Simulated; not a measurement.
# Ligand exchange: HCl + C4H10O → H2O + C4H9Cl

Species: HCl (hydrogen chloride), singlet; C4H10O (1-butanol) `CCCCO`, singlet; H2O (water) `O`, singlet; C4H9Cl (1-chlorobutane) `CCCCCl`, singlet. The partners trade Cl for OH: H–Cl and C–OH bonds give way to H–OH and C–Cl.

Shapes, held fixed at every level: PBE0-D4/def2-TZVP. Flexible molecules stand in one conformer, not always the lowest. Programs: an electronic-structure code. The zero-point and thermal change to 298 K, harmonic and unscaled (PBE0-D4/def2-TZVP), is +3.5 kJ/mol.

**What was measured.** Tabulated heats of formation (Active Thermochemical Tables, CRC Handbook of Chemistry and Physics): HCl -92.2 (ATcT); C4H10O -274.9 (CRC); H2O -241.8 (ATcT); C4H9Cl -154.4 (CRC) kJ/mol, which give ΔH(298 K) = -29.1 kJ/mol.

| level | kind | ΔH (kJ/mol) | computed − measured | core time (all species) |
| --- | --- | --- | --- | --- |
| HF/def2-TZVPP | Hartree–Fock | -15.6 | +13.5 | – |
| SPW92/def2-TZVPP | LDA | -21.1 | +8.1 | 12 s |
| PBE-D4/def2-TZVPP | GGA | -26.2 | +3.0 | 24 s |
| r2SCAN0-D4/def2-TZVPP | global hybrid | -24.9 | +4.3 | 43 s |
| wB97M-V/def2-TZVPP | range-separated hybrid | -24.4 | +4.8 | 93 s |
| CCSD/def2-TZVPP | coupled cluster or CI | -21.4 | +7.7 | – |
| CCSD(T)/CBS estimate | coupled cluster or CI | -29.9 | -0.8 | 76 min |

Nearest: CCSD(T)/CBS estimate (-0.8); farthest: HF/def2-TZVPP (+13.5). 6 of 7 levels lie within 10 kJ/mol. The heats of C4H9Cl come from older tables and can be uncertain by 10 kJ/mol or more. The CBS estimate extrapolates MP2 from def2-TZVPP and def2-QZVPP and adds CCSD(T) − MP2 in the triple-zeta set, cores frozen. Core time is wall time times threads, on shared x86 and Arm servers, and rough.

Cost: 24 of the runs behind this (inputs of 2 to 15 atoms) took 0.15 s to 16 min of wall time each (median 1.2 s), on 2 to 4 threads of Arm Neoverse V1 or Intel Xeon 6975P-C (where recorded). For example: PBE-D4/def2-TZVPP single point (4 runs), 0.25 to 3.2 s each; CCSD(T)/def2-TZVPP single point (4 runs), 0.25 s to 16 min each. The times give a sense of scale, and aren't a controlled comparison. Some hosts were shared with other jobs. The program was a development build.
